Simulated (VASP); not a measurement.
# H4CN2O (P-42_1m) in VASP: notebook

One crystal, H4CN2O, is run at these levels: PBE, r2SCAN; tasks: electric field gradients.

All numbers are computed with VASP 6.6.1; they aren't measurements. Logs are shortened: lines on timing, memory, paths and dates and some standing lists are left out, and cuts for length are marked.

## Step 1: Starting point

Symmetry: P-42_1m, No. 113, tetragonal system. The conventional cell has a = 5.578 Å, b = 5.578 Å, c = 4.686 Å, α = 90.00°, β = 90.00°, γ = 90.00°. Around H (site symmetry m) lie 1 N at 1.00 Å. H (site symmetry m) is surrounded by 1 N at 1.00 Å. Around C (site symmetry 2mm) lie 1 O at 1.26 Å and 2 N at 1.34 Å. N (site symmetry m) has 2 H at 1.00 Å as nearest neighbours. Around O (site symmetry 2mm) lie 1 C at 1.26 Å.

## Step 2: Electric field gradients, PBE

INCAR

```
PREC     = Accurate       # precision mode
ENCUT    = 520            # plane-wave cutoff, eV
EDIFF    = 1E-8           # SCF threshold, eV
ISMEAR   = -1             # smearing method
SIGMA    = 0.02           # smearing width, eV
LREAL    = Auto         
LASPH    = T              # aspherical terms in the spheres
NELM     = 100            # most SCF steps
ALGO     = Normal         # electronic algorithm
ISIF     = 2              # what is computed and relaxed
LWAVE    = F              # write WAVECAR
LCHARG   = F              # write CHGCAR
GGA      = PE             # functional
LEFG     = T            
NBANDS   = 38             # bands
```

KPOINTS

```
Automatic mesh
0
Gamma
  4 4 5
```

POSCAR

```
H4CN2O
1.0
    5.5780000000      0.0000000000      0.0000000000
    0.0000000000      5.5780000000      0.0000000000
    0.0000000000      0.0000000000      4.6860000000
H C N O
8 2 4 2
Direct
    0.2546000000      0.7546000000      0.2852000000
    0.7546000000      0.7454000000      0.7148000000
    0.7454000000      0.2454000000      0.2852000000
    0.2454000000      0.2546000000      0.7148000000
    0.1426000000      0.6426000000      0.9653000000
    0.6426000000      0.8574000000      0.0347000000
    0.8574000000      0.3574000000      0.9653000000
    0.3574000000      0.1426000000      0.0347000000
    0.0000000000      0.5000000000      0.3282600000
    0.5000000000      0.0000000000      0.6717400000
    0.1447800000      0.6447800000      0.1785100000
    0.6447800000      0.8552200000      0.8214900000
    0.8552200000      0.3552200000      0.1785100000
    0.3552200000      0.1447800000      0.8214900000
    0.0000000000      0.5000000000      0.5962400000
    0.5000000000      0.0000000000      0.4037600000
```

Potentials or basis: VASP PAW PBE potentials, release 64 (H, C, N, O).

Run with:

```console
cat potpaw_PBE.64/H/POTCAR potpaw_PBE.64/C/POTCAR potpaw_PBE.64/N/POTCAR potpaw_PBE.64/O/POTCAR > POTCAR
mpirun -np 1 vasp_std > vasp.out
```

OUTCAR:

```text
PREC = Accurate
   ENCUT = 520
   EDIFF = 1E-8
   ISMEAR = -1
   LREAL = Auto
   LASPH = T
   NELM = 100
   ISIF = 2
   GGA = PE

 ion  position               nearest neighbor table
   1  0.255  0.755  0.285-  11 1.00
   2  0.755  0.745  0.715-  12 1.00
   3  0.745  0.245  0.285-  13 1.00
   4  0.245  0.255  0.715-  14 1.00
   5  0.143  0.643  0.965-  11 1.00
   6  0.643  0.857  0.035-  12 1.00
   7  0.857  0.357  0.965-  13 1.00
   8  0.357  0.143  0.035-  14 1.00
   9  0.000  0.500  0.328-  15 1.26  13 1.34  11 1.34
  10  0.500  0.000  0.672-  16 1.26  14 1.34  12 1.34
  11  0.145  0.645  0.179-   5 1.00   1 1.00   9 1.34
  12  0.645  0.855  0.821-   6 1.00   2 1.00  10 1.34
  13  0.855  0.355  0.179-   7 1.00   3 1.00   9 1.34
  14  0.355  0.145  0.821-   8 1.00   4 1.00  10 1.34
  15  0.000  0.500  0.596-   9 1.26
  16  0.500  0.000  0.404-  10 1.26

  LATTYP: Found a simple tetragonal cell.
 ALAT       =     5.5780000000
 C/A-ratio  =     0.8400860523

  Lattice vectors:

 A1 = (   5.5780000000,   0.0000000000,   0.0000000000)
 A2 = (   0.0000000000,   5.5780000000,   0.0000000000)
 A3 = (   0.0000000000,   0.0000000000,   4.6860000000)

Analysis of symmetry for initial positions (statically):
=====================================================================
 Subroutine PRICEL returns:
 Original cell was already a primitive cell.

 Routine SETGRP: Setting up the symmetry group for a
 simple tetragonal supercell.

 Subroutine GETGRP returns: Found  8 space group operations
 (whereof  4 operations were pure point group operations)
 out of a pool of 16 trial point group operations.

The static configuration has the point symmetry S_4 .
 The point group associated with its full space group is D_2d.

Analysis of symmetry for dynamics (positions and initial velocities):
=====================================================================
 Subroutine PRICEL returns:
 Original cell was already a primitive cell.

 Routine SETGRP: Setting up the symmetry group for a
 simple tetragonal supercell.

 Subroutine GETGRP returns: Found  8 space group operations
 (whereof  4 operations were pure point group operations)
 out of a pool of 16 trial point group operations.

The dynamic configuration has the point symmetry S_4 .
 The point group associated with its full space group is D_2d.

 Subroutine INISYM returns: Found  8 space group operations
 (whereof  4 operations are pure point group operations),
 and found     1 'primitive' translations

----------------------------------------------------------------------------------------

                                     Primitive cell

  volume of cell :     145.8006

  direct lattice vectors                    reciprocal lattice vectors
     5.578000000  0.000000000  0.000000000     0.179275726  0.000000000  0.000000000
     0.000000000  5.578000000  0.000000000     0.000000000  0.179275726  0.000000000
     0.000000000  0.000000000  4.686000000     0.000000000  0.000000000  0.213401622

  length of vectors
     5.578000000  5.578000000  4.686000000     0.179275726  0.179275726  0.213401622

  position of ions in fractional coordinates (direct lattice)
     0.254600000  0.754600000  0.285200000
     0.754600000  0.745400000  0.714800000
     0.745400000  0.245400000  0.285200000
     0.245400000  0.254600000  0.714800000
     0.142600000  0.642600000  0.965300000
     0.642600000  0.857400000  0.034700000
[... 8 lines left out ...]
     0.000000000  0.500000000  0.596240000
     0.500000000  0.000000000  0.403760000

  ion indices of the primitive-cell ions
   primitive index   ion index
                 1           1
                 2           2
                 3           3
                 4           4
                 5           5
                 6           6
[... 8 lines left out ...]
                15          15
                16          16

----------------------------------------------------------------------------------------
[... 70 lines left out ...]
   ISYM   =      2    0-nonsym 1-usesym 2-fastsym
   POTIM  = 0.5000    time-step for ionic-motion
   TEBEG  =    0.0;   TEEND  =   0.0 temperature during run
   PSTRESS=    0.0 pullay stress
   NELECT =      48.0000    total number of electrons
   NUPDOWN=      -1.0000    fix difference up-down
   EMIN   =  10.00;   EMAX   =-10.00  energy-range for DOS
   EFERMI =   0.00;   METHOD = LEGACY
   ISMEAR =    -1;   SIGMA  =   0.02  broadening in eV -4-tet -1-fermi 0-gaus
   EFERMI_NEDOS =   21; number of points for ismear=-14 and -15
   IALGO  =     38    algorithm
   IMIX   =      4    mixing-type and parameters
     AMIX     =   0.40;   BMIX     =  1.00
     AMIX_MAG =   1.60;   BMIX_MAG =  1.00
  volume/ion in A,a.u.               =       9.11        61.49
  Fermi-wavevector in a.u.,A,eV,Ry     =   1.130409  2.136163 17.385847  1.277824
  Thomas-Fermi vector in A             =   2.267105
   LORBIT       =      0    0 simple, 1 ext, 2 COOP (PROOUT), +10 PAW based schemes
   GGA     = PE    functional components
   LHFCALC =     F    Hartree Fock is set to
   AEXX    =    0.0000 exact exchange contribution
   IVDW    =     0    specifies the selected vdW correction
   LEPSILON=     F    determine dielectric tensor
   LRPA    =     F    only Hartree local field effects (RPA)
 non-spin polarized calculation
  energy-cutoff  :      520.00
  volume of cell :      145.80
 maximum number of plane-waves:      3957
 NGX is ok and might be reduce to    42
   NGX = 21   NGY = 21   NGZ = 17

 number of electron      47.9999985 magnetization

 Free energy of the ion-electron system (eV)
  ---------------------------------------------------
  ext. energy  EPLUGINS =         0.00000000
  ---------------------------------------------------
  free energy    TOTEN  =       -97.25591199 eV

  energy without entropy =      -97.25591199  energy(sigma->0) =      -97.25591199

 E-fermi :  -0.7191     XC(G=0):  -7.9035

 val. band max:       -1.1826153923   @ k =   0.0000   0.0000   0.0000
 cond. band min:       4.0082065127   @ k =   0.0000   0.0000   0.0000
 fundamental gap:      5.1908219050
 Fermi energy:        -0.7191057932

 k-point     1 :       0.0000    0.0000    0.0000
  band No.  band energies     occupation
      1     -21.7734      2.00000
      2     -21.5890      2.00000
      3     -18.2294      2.00000
      4     -18.1963      2.00000
      5     -17.1604      2.00000
      6     -17.1604      2.00000
[... 691 lines left out ...]
     35      10.6557      0.00000
     36      10.6557      0.00000
 [bands above 36 left out]

------------------------ aborting loop because EDIFF is reached ----------------------------------------

  FORCE on cell =-STRESS in cart. coord.  units (eV):
  Direction    XX          YY          ZZ          XY          YZ          ZX
  --------------------------------------------------------------------------------------
  -------------------------------------------------------------------------------------
  Total        3.5456571      3.5456571      8.3064185      0.0000000      0.0000000     -0.0000000
  in kB       38.9626068     38.9626068     91.2777839      0.0000000      0.0000000     -0.0000000
  external PRESSURE =      56.4009991 kB  Pullay stress =       0.0000000 kB

 VOLUME and BASIS-vectors are now :
 -----------------------------------------------------------------------------
  energy-cutoff  :      520.00
  volume of cell :      145.80
      direct lattice vectors                 reciprocal lattice vectors
     5.578000000  0.000000000  0.000000000     0.179275726  0.000000000  0.000000000
     0.000000000  5.578000000  0.000000000     0.000000000  0.179275726  0.000000000
     0.000000000  0.000000000  4.686000000     0.000000000  0.000000000  0.213401622

 POSITION                                       TOTAL-FORCE (eV/Angst)
 -----------------------------------------------------------------------------------
      1.42016      4.20916      1.33645         0.557617      0.557617      0.259482
      4.20916      4.15784      3.34955         0.557617     -0.557617     -0.259482
      4.15784      1.36884      1.33645        -0.557617     -0.557617      0.259482
      1.36884      1.42016      3.34955        -0.557617      0.557617     -0.259482
      0.79542      3.58442      4.52340         0.045714      0.045714     -0.835772
      3.58442      4.78258      0.16260         0.045714     -0.045714      0.835772
[... 8 lines left out ...]
      0.00000      2.78900      2.79398         0.000000      0.000000      1.265308
      2.78900      0.00000      1.89202         0.000000      0.000000     -1.265308
 -----------------------------------------------------------------------------------
    total drift:                                0.000000      0.000000      0.000000

  FREE ENERGIE OF THE ION-ELECTRON SYSTEM (eV)
  ---------------------------------------------------
  free  energy   TOTEN  =       -97.2559119883 eV

  energy  without entropy=      -97.2559119883  energy(sigma->0) =      -97.25591199

 Electric field gradients (V/A^2)
---------------------------------------------------------------------
 ion       V_xx      V_yy      V_zz      V_xy      V_xz      V_yz
---------------------------------------------------------------------
   1       1.003     1.003    -2.006    23.010    16.380    16.380
   2       1.003     1.003    -2.006   -23.010   -16.380    16.380
   3       1.003     1.003    -2.006    23.010   -16.380   -16.380
   4       1.003     1.003    -2.006   -23.010    16.380   -16.380
   5     -18.985   -18.985    37.970     3.214     0.088     0.088
   6     -18.985   -18.985    37.970    -3.214    -0.088     0.088
[... 8 lines left out ...]
  15     -59.083   -59.083   118.166   -63.185     0.000    -0.000
  16     -59.083   -59.083   118.166    63.185    -0.000     0.000
---------------------------------------------------------------------

 Electric field gradients after diagonalization (V/A^2)
 (convention: |V_zz| > |V_xx| > |V_yy|)
----------------------------------------------------------------------
 ion       V_xx      V_yy      V_zz     asymmetry (V_yy - V_xx)/ V_zz
----------------------------------------------------------------------
   1     -22.006   -15.565    37.572       0.171
   2     -22.006   -15.565    37.572       0.171
   3     -22.006   -15.565    37.572       0.171
   4     -22.006   -15.565    37.572       0.171
   5     -22.198   -15.771    37.970       0.169
   6     -22.198   -15.771    37.970       0.169
[... 8 lines left out ...]
  15     118.166     4.102  -122.268       0.933
  16     118.166     4.102  -122.268       0.933
----------------------------------------------------------------------

           NMR quadrupolar parameters

 Cq : quadrupolar parameter    Cq=e*Q*V_zz/h
 eta: asymmetry parameters     (V_yy - V_xx)/ V_zz
 Q  : nuclear electric quadrupole moment in mb (millibarn)
----------------------------------------------------------------------
 ion       Cq(MHz)       eta       Q (mb)
----------------------------------------------------------------------
   1       0.091       0.171       1.000
   2       0.091       0.171       1.000
   3       0.091       0.171       1.000
   4       0.091       0.171       1.000
   5       0.092       0.169       1.000
   6       0.092       0.169       1.000
[... 8 lines left out ...]
  15      -0.296       0.933       1.000
  16      -0.296       0.933       1.000
----------------------------------------------------------------------
```

Wall time 86 s (1 thread of AMD EPYC 9R45 (Zen 5), shared host); peak memory 0.23 GiB.

What came out:

```
Free energy            : -97.2559 eV
Pressure               : 5.6 GPa
Largest force          : 1.265 eV/Å
Band gap on the k mesh : 5.19 eV, direct
```

Forces on the atoms (eV/Å):
```
H    0.558  0.558  0.259
H    0.558 -0.558 -0.259
H   -0.558 -0.558  0.259
H   -0.558  0.558 -0.259
H    0.046  0.046 -0.836
H    0.046 -0.046  0.836
H   -0.046 -0.046 -0.836
H   -0.046  0.046  0.836
C    0.000  0.000 -0.699
C    0.000  0.000  0.699
N   -0.136 -0.136  0.281
N   -0.136  0.136 -0.281
N    0.136  0.136  0.281
N    0.136 -0.136 -0.281
O    0.000  0.000  1.265
O    0.000  0.000 -1.265
```

Stress tensor (GPa, compression positive):
```
3.90 0.00 0.00
0.00 3.90 0.00
0.00 0.00 9.13
```

Levels at points of the mesh, in eV from the valence-band top:
```
           k point  band 20  band 21  band 22  band 23  band 24  band 25  band 26  band 27  band 28  band 29
(0.00, 0.00, 0.00)    -1.05    -1.05    -0.61    -0.61     0.00     5.19     6.02     6.02     8.05     9.14
(0.50, 0.00, 0.00)    -1.13    -0.72    -0.72    -0.31    -0.31     5.76     5.76     6.81     6.81     9.00
(0.50, 0.50, 0.00)    -1.06    -0.65    -0.65    -0.24    -0.24     5.63     5.63     7.21     7.21     8.19
```

Electric field gradients, principal values (V/Å²):
```tsv
atom	Vxx	Vyy	Vzz
1 H	-15.565	-22.006	37.572
2 H	-15.565	-22.006	37.572
3 H	-15.565	-22.006	37.572
4 H	-15.565	-22.006	37.572
5 H	-15.771	-22.198	37.970
6 H	-15.771	-22.198	37.970
7 H	-15.771	-22.198	37.970
8 H	-15.771	-22.198	37.970
9 C	-16.107	-18.778	34.886
10 C	-16.107	-18.778	34.886
11 N	26.323	48.159	-74.482
12 N	26.323	48.159	-74.482
13 N	26.323	48.159	-74.482
14 N	26.323	48.159	-74.482
15 O	4.102	118.166	-122.268
16 O	4.102	118.166	-122.268
```

Caveat: the standard files for N, O and F lose accuracy on very short bonds; an odd mesh through Γ misses points on the zone boundary, where band edges often lie; forces of over 1 eV/Å show positions far from the minimum, so gaps and moduli don't describe the material at rest.

(Continued in part 2 of 2.)
